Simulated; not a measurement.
Mo2SeS3 (P3m1) from a database structure, relaxed with r2SCAN+rVV10, was run under altered settings. All numbers are computed, without spin polarisation but where a row says otherwise.

```
Mo Se S
1.0
     3.20482    0.00000    0.00000
    -1.60241    2.77546    0.00000
     0.00000    0.00000   12.59609
Mo Se S
2 1 3
Direct
  0.33333 0.66667 0.74725
  0.00000 0.00000 0.25732
  0.33333 0.66667 0.12206
  0.00000 0.00000 0.86992
  0.00000 0.00000 0.62447
  0.33333 0.66667 0.37899
```

The base run's other keys:
```yaml
kpoints:
  mp_grid: { grid: [6, 6, 2] }
hamiltonian:
  xc: hse06
scf:
  occupations: { method: fixed }
  n_extra_bands: 5
```

It takes 29 iterations with 2239 plane waves at 420 eV and 14 k points, and leaves a mean stress of -2.22 GPa. The gap over this mesh is 1.175 eV. It ran on 4 threads of Arm Neoverse V1 (shared host).

Outcomes, with energy and stress as changes against the base:
```
                                  setting    outcome  ΔF (meV/atom)  Δ mean stress (GPa)  gap on the mesh (eV)  iterations  wall time
PBE hybrid, exx coeff 0.05, omega 0.5 1/Å  converged              –                 +4.0                 0.776          22       42 s
 PBE hybrid, exx coeff 1.5, omega 0.1 1/Å    refused              –                    –                     –           –     0.03 s
  scf.occupations: methfessel_paxton 0.05  converged            0.0                  0.0                 1.175          31       59 s
```
A dash marks a value that wasn't obtained or can't be compared. Stress is positive in compression. The base took 53 s. The base's mesh is coarse for a hybrid, so its own values aren't converged.

- PBE hybrid, exx coeff 0.05, omega 0.5 1/Å. That is 5 % exact exchange, screened with ω = 0.5 1/Å, against HSE06's 25 % screened at 0.208 1/Å. The mean stress moves by +4.0 GPa and the gap on the mesh by -0.398 eV (to 0.776). Totals of different functionals aren't comparable.
- PBE hybrid, exx coeff 1.5, omega 0.1 1/Å. The input is refused before any iteration. Error: invalid value for `hamiltonian.xc.exx.coeff`: must be finite and in (0, 1]; got 1.5

Within 1 meV an atom, 0.1 GPa and 0.005 eV of the base stay: scf.occupations: methfessel_paxton 0.05.

Spin-orbit coupling is left out.

The program warns that its thresholds are loose for a hybrid's stress.

The meshes of the hybrids are coarse, so their gaps aren't converged to the digits shown.
